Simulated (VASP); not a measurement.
# MgO2 (Pa-3) in VASP: further runs

Aim: see how the results for MgO2 move with the level of theory and the settings. Levels: PBE, LDA, PBEsol. Tasks: band structure.

Everything below comes from runs of VASP 6.6.1. Logs are shortened: lines on timing, memory, paths and dates and some standing lists are left out, and cuts for length are marked.

## (1) The crystal as given

It takes space group Pa-3 (No. 205, cubic). The conventional cell has a = 4.829 Å, b = 4.829 Å, c = 4.829 Å, α = 90.00°, β = 90.00°, γ = 90.00°. Mg (site symmetry -3) has 6 O at 2.07 Å as nearest neighbours. Around O (site symmetry 3) lie 1 O at 1.50 Å.

The cell is a database's computed one.

## (2) Band structure, PBE

POSCAR reads:

```
MgO2
1.0
    4.8286124700      0.0000000000      0.0000000000
    0.0000000000      4.8286124700      0.0000000000
    0.0000000000      0.0000000000      4.8286124700
Mg O
4 8
Direct
    0.0000000000      0.0000000000      0.0000000000
    0.5000000000      0.0000000000      0.5000000000
    0.5000000000      0.5000000000      0.0000000000
    0.0000000000      0.5000000000      0.5000000000
    0.5894244400      0.9105755600      0.0894244400
    0.9105755600      0.0894244400      0.5894244400
    0.0894244400      0.5894244400      0.9105755600
    0.4105755600      0.4105755600      0.4105755600
    0.5894244400      0.5894244400      0.5894244400
    0.9105755600      0.4105755600      0.0894244400
    0.0894244400      0.9105755600      0.4105755600
    0.4105755600      0.0894244400      0.9105755600
```

INCAR.step1 reads:

```
SYSTEM = MgO2
ALGO = Normal
EDIFF = 1E-7
ENCUT = 520
GGA = PE
ISIF = 2
ISMEAR = -1
LASPH = .True.
LCHARG = .True.
LREAL = .False.
LWAVE = .False.
NELM = 100
PREC = Accurate
SIGMA = 0.05
```

KPOINTS.step1 reads:

```
k-points
0
Gamma
  6 6 6
  0 0 0
```

INCAR.step2 reads:

```
SYSTEM = MgO2
ALGO = Normal
EDIFF = 1E-7
ENCUT = 520
GGA = PE
ICHARG = 11
ISIF = 2
ISMEAR = 0
LASPH = .True.
LCHARG = .False.
LREAL = .False.
LWAVE = .False.
NELM = 100
PREC = Accurate
SIGMA = 0.05
```

KPOINTS.step2 reads:

```
path GXMGRX,MR
10
line-mode
reciprocal
 0.0000000000  0.0000000000  0.0000000000  G
 0.0000000000  0.5000000000  0.0000000000  X

 0.0000000000  0.5000000000  0.0000000000  X
 0.5000000000  0.5000000000  0.0000000000  M

 0.5000000000  0.5000000000  0.0000000000  M
 0.0000000000  0.0000000000  0.0000000000  G

 0.0000000000  0.0000000000  0.0000000000  G
 0.5000000000  0.5000000000  0.5000000000  R

 0.5000000000  0.5000000000  0.5000000000  R
 0.0000000000  0.5000000000  0.0000000000  X

 0.5000000000  0.5000000000  0.0000000000  M
 0.5000000000  0.5000000000  0.5000000000  R
```

Potentials or basis: VASP PAW PBE potentials, release 64 (Mg, O).

Run with:

```bash
cat potpaw_PBE.64/Mg/POTCAR potpaw_PBE.64/O/POTCAR > POTCAR
cp INCAR.step1 INCAR
cp KPOINTS.step1 KPOINTS
mpirun -np 1 vasp_std > vasp.out
cp INCAR.step2 INCAR
cp KPOINTS.step2 KPOINTS
mpirun -np 1 vasp_std > vasp.out
```

OUTCAR:

```text
SYSTEM = MgO2
   EDIFF = 1E-7
   ENCUT = 520
   GGA = PE
   ICHARG = 11
   ISIF = 2
   ISMEAR = 0
   LASPH = .True.
   LREAL = .False.
   NELM = 100
   PREC = Accurate

 ion  position               nearest neighbor table
   1  0.000  0.000  0.000-   5 2.07   6 2.07   7 2.07  10 2.07  11 2.07  12 2.07   2 3.41   3 3.41
                             4 3.41   2 3.41   4 3.41   3 3.41   4 3.41   4 3.41   2 3.41   3 3.41
   2  0.500  0.000  0.500-   5 2.07   6 2.07   8 2.07   9 2.07  11 2.07  12 2.07   1 3.41   3 3.41
                             4 3.41   1 3.41   3 3.41   3 3.41   4 3.41   3 3.41   1 3.41   4 3.41
   3  0.500  0.500  0.000-   5 2.07   7 2.07   8 2.07   9 2.07  10 2.07  12 2.07   1 3.41   2 3.41
                             4 3.41   2 3.41   4 3.41   1 3.41   2 3.41   2 3.41   1 3.41   4 3.41
   4  0.000  0.500  0.500-   6 2.07   7 2.07   8 2.07   9 2.07  10 2.07  11 2.07   1 3.41   2 3.41
                             3 3.41   1 3.41   3 3.41   1 3.41   2 3.41   1 3.41   2 3.41   3 3.41
   5  0.589  0.911  0.089-  12 1.50   2 2.07   3 2.07   1 2.07
   6  0.911  0.089  0.589-  11 1.50   2 2.07   4 2.07   1 2.07
   7  0.089  0.589  0.911-  10 1.50   3 2.07   4 2.07   1 2.07
   8  0.411  0.411  0.411-   9 1.50   3 2.07   4 2.07   2 2.07
   9  0.589  0.589  0.589-   8 1.50   3 2.07   4 2.07   2 2.07
  10  0.911  0.411  0.089-   7 1.50   3 2.07   4 2.07   1 2.07
  11  0.089  0.911  0.411-   6 1.50   2 2.07   4 2.07   1 2.07
  12  0.411  0.089  0.911-   5 1.50   2 2.07   3 2.07   1 2.07

  LATTYP: Found a simple cubic cell.
 ALAT       =     4.8286124700

  Lattice vectors:

 A1 = (   4.8286124700,   0.0000000000,   0.0000000000)
 A2 = (   0.0000000000,   4.8286124700,   0.0000000000)
 A3 = (   0.0000000000,   0.0000000000,   4.8286124700)

Analysis of symmetry for initial positions (statically):
=====================================================================
 Subroutine PRICEL returns:
 Original cell was already a primitive cell.

 Routine SETGRP: Setting up the symmetry group for a
 simple cubic supercell.

 Subroutine GETGRP returns: Found 24 space group operations
 (whereof  6 operations were pure point group operations)
 out of a pool of 48 trial point group operations.

The static configuration has the point symmetry S_6 .
 The point group associated with its full space group is T_h .

Analysis of symmetry for dynamics (positions and initial velocities):
=====================================================================
 Subroutine PRICEL returns:
 Original cell was already a primitive cell.

 Routine SETGRP: Setting up the symmetry group for a
 simple cubic supercell.

 Subroutine GETGRP returns: Found 24 space group operations
 (whereof  6 operations were pure point group operations)
 out of a pool of 48 trial point group operations.

The dynamic configuration has the point symmetry S_6 .
 The point group associated with its full space group is T_h .

 Subroutine INISYM returns: Found 24 space group operations
 (whereof  6 operations are pure point group operations),
 and found     1 'primitive' translations

----------------------------------------------------------------------------------------

                                     Primitive cell

  volume of cell :     112.5815

  direct lattice vectors                    reciprocal lattice vectors
     4.828612470  0.000000000  0.000000000     0.207098831  0.000000000  0.000000000
     0.000000000  4.828612470  0.000000000     0.000000000  0.207098831  0.000000000
     0.000000000  0.000000000  4.828612470     0.000000000  0.000000000  0.207098831

  length of vectors
     4.828612470  4.828612470  4.828612470     0.207098831  0.207098831  0.207098831

  position of ions in fractional coordinates (direct lattice)
     0.000000000  0.000000000  0.000000000
     0.500000000  0.000000000  0.500000000
     0.500000000  0.500000000  0.000000000
     0.000000000  0.500000000  0.500000000
     0.589424440  0.910575560  0.089424440
     0.910575560  0.089424440  0.589424440
     0.089424440  0.589424440  0.910575560
     0.410575560  0.410575560  0.410575560
     0.589424440  0.589424440  0.589424440
     0.910575560  0.410575560  0.089424440
     0.089424440  0.910575560  0.410575560
     0.410575560  0.089424440  0.910575560

  ion indices of the primitive-cell ions
   primitive index   ion index
                 1           1
                 2           2
                 3           3
                 4           4
                 5           5
                 6           6
                 7           7
                 8           8
                 9           9
                10          10
                11          11
                12          12

----------------------------------------------------------------------------------------

 KPOINTS: path GXMGRX,MR

Interpolating k-points between supplied coordinates.

[... 39 lines left out ...]
   NELM   =    100;   NELMIN=  2; NELMDL=  0     # of ELM steps
   EDIFF  = 0.1E-06   stopping-criterion for ELM
   LREAL  =      F    real-space projection
   EDIFFG = 0.1E-05   stopping-criterion for IOM
   NSW    =      0    number of steps for IOM
   IBRION =     -1    ionic relax: 0-MD 1-quasi-New 2-CG
   NFREE  =      0    steps in history (QN), initial steepest desc. (CG)
   ISIF   =      2    stress and relaxation
   ISYM   =      2    0-nonsym 1-usesym 2-fastsym
   POTIM  = 0.5000    time-step for ionic-motion
   TEBEG  =    0.0;   TEEND  =   0.0 temperature during run
   PSTRESS=    0.0 pullay stress
   NELECT =      56.0000    total number of electrons
   NUPDOWN=      -1.0000    fix difference up-down
   EMIN   =  10.00;   EMAX   =-10.00  energy-range for DOS
   EFERMI =   0.00;   METHOD = LEGACY
   ISMEAR =     0;   SIGMA  =   0.05  broadening in eV -4-tet -1-fermi 0-gaus
   EFERMI_NEDOS =   21; number of points for ismear=-14 and -15
   IALGO  =     38    algorithm
   IMIX   =      4    mixing-type and parameters
     AMIX     =   0.40;   BMIX     =  1.00
     AMIX_MAG =   1.60;   BMIX_MAG =  1.00
  volume/ion in A,a.u.               =       9.38        63.31
  Fermi-wavevector in a.u.,A,eV,Ry     =   1.297125  2.451211 22.892254  1.682533
  Thomas-Fermi vector in A             =   2.428537
   LORBIT       =      0    0 simple, 1 ext, 2 COOP (PROOUT), +10 PAW based schemes
   GGA     = PE    functional components
   LHFCALC =     F    Hartree Fock is set to
   AEXX    =    0.0000 exact exchange contribution
   IVDW    =     0    specifies the selected vdW correction
   LEPSILON=     F    determine dielectric tensor
   LRPA    =     F    only Hartree local field effects (RPA)
 non-spin polarized calculation
 Gauss-broadening in eV      SIGMA  =   0.05
  energy-cutoff  :      520.00
  volume of cell :      112.58
 maximum number of plane-waves:      3068
 NGX is ok and might be reduce to    36

 number of electron      56.0000108 magnetization

 Free energy of the ion-electron system (eV)
  ---------------------------------------------------
  ext. energy  EPLUGINS =         0.00000000
  ---------------------------------------------------
  free energy    TOTEN  =       -66.39098951 eV

  energy without entropy =      -66.39098951  energy(sigma->0) =      -66.39098951

 E-fermi :   3.2192     XC(G=0): -10.7868

 val. band max:        2.9455900134   @ k =   0.0000   0.0000   0.0000
 cond. band min:       6.8809698979   @ k =   0.2222   0.2222   0.2222
 fundamental gap:      3.9353798845
 Fermi energy:         3.2192250043

 k-point     1 :       0.0000    0.0000    0.0000
  band No.  band energies     occupation
      1     -18.1873      2.00000
      2     -17.3818      2.00000
      3     -17.3818      2.00000
      4     -17.3818      2.00000
      5     -11.7998      2.00000
      6     -11.7998      2.00000
[... 27 lines left out ...]
     34      13.9483      0.00000
     35      13.9484      0.00000
[... 843 lines left out ...]
      5     -11.7961      2.00000
      6     -11.7575      2.00000
[... 27 lines left out ...]
     34      12.8440      0.00000
     35      12.9973      0.00000

 [... further k-points ...]

------------------------ aborting loop because EDIFF is reached ----------------------------------------

  FORCE on cell =-STRESS in cart. coord.  units (eV):
  Direction    XX          YY          ZZ          XY          YZ          ZX
  --------------------------------------------------------------------------------------
  -------------------------------------------------------------------------------------
  Total        2.6999798      2.6999798      2.6999798      0.0000000     -0.0000000     -0.0000000
  in kB       38.4241306     38.4241306     38.4241306      0.0000000     -0.0000000     -0.0000000
  external PRESSURE =      38.4241306 kB  Pullay stress =       0.0000000 kB

 VOLUME and BASIS-vectors are now :
 -----------------------------------------------------------------------------
  energy-cutoff  :      520.00
  volume of cell :      112.58
      direct lattice vectors                 reciprocal lattice vectors
     4.828612470  0.000000000  0.000000000     0.207098831  0.000000000  0.000000000
     0.000000000  4.828612470  0.000000000     0.000000000  0.207098831  0.000000000
     0.000000000  0.000000000  4.828612470     0.000000000  0.000000000  0.207098831

 POSITION                                       TOTAL-FORCE (eV/Angst)
 -----------------------------------------------------------------------------------
      0.00000      0.00000      0.00000         0.000000      0.000000      0.000000
      2.41431      0.00000      2.41431         0.000000      0.000000      0.000000
      2.41431      2.41431      0.00000         0.000000      0.000000      0.000000
      0.00000      2.41431      2.41431         0.000000      0.000000      0.000000
      2.84610      4.39682      0.43180         0.049048     -0.049048      0.049048
      4.39682      0.43180      2.84610        -0.049048      0.049048      0.049048
      0.43180      2.84610      4.39682         0.049048      0.049048     -0.049048
      1.98251      1.98251      1.98251        -0.049048     -0.049048     -0.049048
      2.84610      2.84610      2.84610         0.049048      0.049048      0.049048
      4.39682      1.98251      0.43180        -0.049048     -0.049048      0.049048
      0.43180      4.39682      1.98251         0.049048     -0.049048     -0.049048
      1.98251      0.43180      4.39682        -0.049048      0.049048     -0.049048
 -----------------------------------------------------------------------------------
    total drift:                                0.000000     -0.000000      0.000000

  FREE ENERGIE OF THE ION-ELECTRON SYSTEM (eV)
  ---------------------------------------------------
  free  energy   TOTEN  =       -66.3909895117 eV

  energy  without entropy=      -66.3909895117  energy(sigma->0) =      -66.39098951
```

Wall time 2.3 min (1 thread of Intel Xeon 6975P-C (Granite Rapids), shared host); peak memory 0.3 GiB.

Results:

```
Band gap on the k mesh  : 3.95 eV, indirect (least direct gap 4.08 eV)
Band gap along the path : 3.94 eV, indirect (least direct gap 4.06 eV)
```

Levels at the corners of the path, in eV from the valence-band top:
```tsv
point	band 24	band 25	band 26	band 27	band 28	band 29	band 30	band 31	band 32	band 33
Γ	-0.49	-0.49	-0.49	0.00	0.00	4.57	4.58	4.58	4.58	6.58
X	-0.86	-0.71	-0.71	-0.12	-0.12	4.01	4.01	4.44	4.44	8.87
X	-0.86	-0.71	-0.71	-0.12	-0.12	4.01	4.01	4.44	4.44	8.87
M	-0.67	-0.49	-0.49	-0.49	-0.49	4.22	4.22	4.22	4.22	9.65
M	-0.67	-0.49	-0.49	-0.49	-0.49	4.22	4.22	4.22	4.22	9.65
Γ	-0.49	-0.49	-0.49	0.00	0.00	4.57	4.58	4.58	4.58	6.58
Γ	-0.49	-0.49	-0.49	0.00	0.00	4.57	4.58	4.58	4.58	6.58
R	-0.73	-0.56	-0.56	-0.56	-0.56	4.51	4.51	4.51	4.51	9.55
R	-0.73	-0.56	-0.56	-0.56	-0.56	4.51	4.51	4.51	4.51	9.55
X	-0.86	-0.71	-0.71	-0.12	-0.12	4.01	4.01	4.44	4.44	8.87
M	-0.67	-0.49	-0.49	-0.49	-0.49	4.22	4.22	4.22	4.22	9.65
R	-0.73	-0.56	-0.56	-0.56	-0.56	4.51	4.51	4.51	4.51	9.55
```

Caveat: the log is that of the step along the path at fixed density, whose energy, stress, charges and moments have no meaning.

## (3) Band structure, LDA

POSCAR is that of step 2.

INCAR.step1 reads:

```
SYSTEM = MgO2
  ALGO = Fast
  EDIFF = 1E-6
  ENCUT = 520
  GGA = CA
  ISIF = 2
  ISMEAR = -1
  LASPH = .TRUE.
  LCHARG = .TRUE.
  LREAL = .FALSE.
  LWAVE = .FALSE.
  NBANDS = 40
  NELM = 100
  PREC = Accurate
  SIGMA = 0.05
```

KPOINTS.step1 reads:

```
k-points
0
G
  6 6 6
  0 0 0
```

INCAR.step2 reads:

```
SYSTEM = MgO2
  ALGO = Fast
  EDIFF = 1E-6
  ENCUT = 520
  GGA = CA
  ICHARG = 11
  ISIF = 2
  ISMEAR = 0
  LASPH = .TRUE.
  LCHARG = .FALSE.
  LREAL = .FALSE.
  LWAVE = .FALSE.
  NBANDS = 40
  NELM = 100
  PREC = Accurate
  SIGMA = 0.05
```

Edit KPOINTS.step2 of step 2 so:

```diff
@@ -1,3 +1,3 @@
 path GXMGRX,MR
-10
+20
 line-mode
```

Potentials or basis: VASP PAW LDA potentials, release 64 (Mg, O).

Run with:

```bash
cat potpaw_LDA.64/Mg/POTCAR potpaw_LDA.64/O/POTCAR > POTCAR
cp INCAR.step1 INCAR
cp KPOINTS.step1 KPOINTS
mpirun -np 1 vasp_std > vasp.out
cp INCAR.step2 INCAR
cp KPOINTS.step2 KPOINTS
mpirun -np 1 vasp_std > vasp.out
```

Run time: 3.9 min. Hardware: 1 thread of Intel Xeon 6975P-C (Granite Rapids), shared host; peak memory 0.44 GiB.

Results (log left out):

| Property | Result |
| --- | --- |
| Band gap on the k mesh | 3.77 eV, indirect (least direct gap 3.90 eV) |
| Band gap along the path | 3.75 eV, indirect (least direct gap 3.87 eV) |

Levels at the corners of the path, in eV from the valence-band top:
| point | band 25 | band 26 | band 27 | band 28 | band 29 | band 30 | band 31 | band 32 |
| --- | --- | --- | --- | --- | --- | --- | --- | --- |
| Γ | -0.51 | -0.51 | 0.00 | 0.00 | 4.37 | 4.41 | 4.41 | 4.41 |
| X | -0.74 | -0.74 | -0.12 | -0.12 | 3.83 | 3.83 | 4.25 | 4.25 |
| X | -0.74 | -0.74 | -0.12 | -0.12 | 3.83 | 3.83 | 4.25 | 4.25 |
| M | -0.50 | -0.50 | -0.50 | -0.50 | 4.03 | 4.03 | 4.03 | 4.03 |
| M | -0.50 | -0.50 | -0.50 | -0.50 | 4.03 | 4.03 | 4.03 | 4.03 |
| Γ | -0.51 | -0.51 | 0.00 | 0.00 | 4.37 | 4.41 | 4.41 | 4.41 |
| Γ | -0.51 | -0.51 | 0.00 | 0.00 | 4.37 | 4.41 | 4.41 | 4.41 |
| R | -0.58 | -0.58 | -0.58 | -0.58 | 4.33 | 4.33 | 4.33 | 4.33 |
| R | -0.58 | -0.58 | -0.58 | -0.58 | 4.33 | 4.33 | 4.33 | 4.33 |
| X | -0.74 | -0.74 | -0.12 | -0.12 | 3.83 | 3.83 | 4.25 | 4.25 |
| M | -0.50 | -0.50 | -0.50 | -0.50 | 4.03 | 4.03 | 4.03 | 4.03 |
| R | -0.58 | -0.58 | -0.58 | -0.58 | 4.33 | 4.33 | 4.33 | 4.33 |

Caveat: the log is that of the step along the path at fixed density, whose energy, stress, charges and moments have no meaning. LDA gaps usually lie below the measured ones, often by a third to a half.

## (4) Band structure, PBEsol

POSCAR is that of step 3.

INCAR.step1 reads:

```
SYSTEM = MgO2
  ALGO = Normal
  EDIFF = 1E-6
  ENCUT = 520
  GGA = PS
  ISIF = 2
  ISMEAR = -1
  LASPH = .TRUE.
  LCHARG = .TRUE.
  LREAL = .FALSE.
  LWAVE = .FALSE.
  NELM = 60
  PREC = Accurate
  SIGMA = 0.05
```

KPOINTS.step1 is that of step 3.

INCAR.step2 reads:

```
SYSTEM = MgO2
  ALGO = Normal
  EDIFF = 1E-6
  ENCUT = 520
  GGA = PS
  ICHARG = 11
  ISIF = 2
  ISMEAR = 0
  LASPH = .TRUE.
  LCHARG = .FALSE.
  LREAL = .FALSE.
  LWAVE = .FALSE.
  NELM = 60
  PREC = Accurate
  SIGMA = 0.05
```

Edit KPOINTS.step2 of step 3 so:

```diff
@@ -1,3 +1,3 @@
 path GXMGRX,MR
-20
+15
 line-mode
```

Potentials or basis: VASP PAW PBE potentials, release 64 (Mg, O).

Run with:

```bash
cat potpaw_PBE.64/Mg/POTCAR potpaw_PBE.64/O/POTCAR > POTCAR
cp INCAR.step1 INCAR
cp KPOINTS.step1 KPOINTS
mpirun -np 1 vasp_std > vasp.out
cp INCAR.step2 INCAR
cp KPOINTS.step2 KPOINTS
mpirun -np 1 vasp_std > vasp.out
```

Wall time 2.7 min (1 thread of Intel Xeon 6975P-C (Granite Rapids), shared host); peak memory 0.37 GiB.

The run converged. Its results:

```yaml
Band_gap_on_the_k_mesh: 3.85 eV, indirect (least direct gap 3.98 eV)
Band_gap_along_the_path: 3.83 eV, indirect (least direct gap 3.95 eV)
```

Levels at the corners of the path, in eV from the valence-band top:
```
point  band 25  band 26  band 27  band 28  band 29  band 30  band 31  band 32
    Γ    -0.50    -0.50     0.00     0.00     4.48     4.50     4.50     4.50
    X    -0.73    -0.73    -0.12    -0.12     3.91     3.91     4.35     4.35
    X    -0.73    -0.73    -0.12    -0.12     3.91     3.91     4.35     4.35
    M    -0.50    -0.50    -0.50    -0.50     4.12     4.12     4.12     4.12
    M    -0.50    -0.50    -0.50    -0.50     4.12     4.12     4.12     4.12
    Γ    -0.50    -0.50     0.00     0.00     4.48     4.50     4.50     4.50
    Γ    -0.50    -0.50     0.00     0.00     4.48     4.50     4.50     4.50
    R    -0.57    -0.57    -0.57    -0.57     4.42     4.42     4.42     4.42
    R    -0.57    -0.57    -0.57    -0.57     4.42     4.42     4.42     4.42
    X    -0.73    -0.73    -0.12    -0.12     3.91     3.91     4.35     4.35
    M    -0.50    -0.50    -0.50    -0.50     4.12     4.12     4.12     4.12
    R    -0.57    -0.57    -0.57    -0.57     4.42     4.42     4.42     4.42
```

Caveat: the log is that of the step along the path at fixed density, whose energy, stress, charges and moments have no meaning; the PAW data sets were made with another functional, which shifts forces and pressure a little. PBEsol gaps usually lie below the measured ones, often by a third to a half.

## (5) The runs side by side

```tsv
level	potentials or basis	further INCAR settings	gap on the mesh (eV)
PBE	VASP PAW PBE potentials, release 64 (Mg, O)	ALGO = Normal; EDIFF = 1e-07	3.95
LDA	VASP PAW LDA potentials, release 64 (Mg, O)	ALGO = Fast; EDIFF = 1e-06; NBANDS = 40	3.77
PBEsol	VASP PAW PBE potentials, release 64 (Mg, O)	ALGO = Normal; EDIFF = 1e-06	3.85
```

Alike in all rows: task band structure; no spin polarisation; cell as given; k mesh 6 × 6 × 6; cutoff (eV) 520; smearing fermi-dirac 0.05 eV.

Caveats: the PAW data sets were made with another functional, which shifts forces and pressure a little (some runs).

Total energies depend on the potentials used, so only differences within one code and one set of settings carry meaning.
